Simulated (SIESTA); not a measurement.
# InTe under changes of volume

One of the cells (33.424 Å³/atom); the others are scaled copies at fixed shape and fractional positions:

```
Te In
1.0
    -4.30882    4.30882    3.60054
     4.30882   -4.30882    3.60054
     4.30882    4.30882   -3.60054
Te In
4 4
Cartesian
  2.7647 -1.5441 3.6005
  1.5441 2.7647 3.6005
  2.7647 1.5441 0.0000
  1.5441 5.8529 0.0000
  0.0000 4.3088 1.8003
  4.3088 0.0000 1.8003
  0.0000 0.0000 1.8003
  0.0000 0.0000 5.4008
```

The cell is a database's computed one.

```yaml
Program: SIESTA 5.4.2
Functional: LDA
Potentials_or_basis: PseudoDojo 0.4 standard (LDA files)
Basis: DZP (energy shift 0.003 Ry; two zetas on semicore shells)
Grid_cutoff: 500 Ry
Energy_shift: 0.003 Ry
k_mesh: 4 × 4 × 4
Occupations: fermi-dirac, width 0.05 eV
Spin: no spin polarisation
```

```csv
volume (Å³/atom),energy over the lowest point (meV/atom),pressure (GPa),gap on the mesh (eV),largest force (eV/Å)
31.418,0.00,-0.1,0.15,0.593
32.087,2.19,-1.0,0.09,0.423
32.755,7.86,-1.7,0.04,0.267
33.424,16.58,-2.4,0.02,0.124
34.092,?,?,?,?
34.761,41.88,-3.6,0.12,0.126
35.429,57.87,-4.1,0.17,0.235
```

Question: What does the run at 34.092 Å³/atom give?

Answer: Energy over the lowest point 28.03 meV/atom; pressure -3.0 GPa; gap on the mesh 0.07 eV; largest force 0.007 eV/Å.

Worked out: A Birch-Murnaghan fit of order 3 (a polynomial in V^(-2/3)) to the other rows has its minimum at 31.36 Å³/atom, just outside them, with B0 = V·E''(V) = 44 GPa and B' = 4.6 at fixed shape and positions, which overstates the stiffness. It gives 28.02 meV/atom at 34.092 Å³/atom, against the run's 28.03, and -dE/dV = -3.0 GPa, against -3.0.

Energies are extrapolated to zero smearing.

Caveats: spin-orbit coupling is left out, which moves the levels of the heavy elements; the basis of atomic orbitals isn't converged, which shifts pressures, moduli and gaps.

A mesh can miss the band edges.

Timing: 7 timed runs behind this (LDA single point; inputs of 8 atoms) took 2 to 2.8 min of wall time each (median 2.3 min), on one thread of Arm Neoverse V2. Launch command of the longest: `siesta InTe.fdf > InTe.out 2>&1`. The hosts were shared with other jobs.
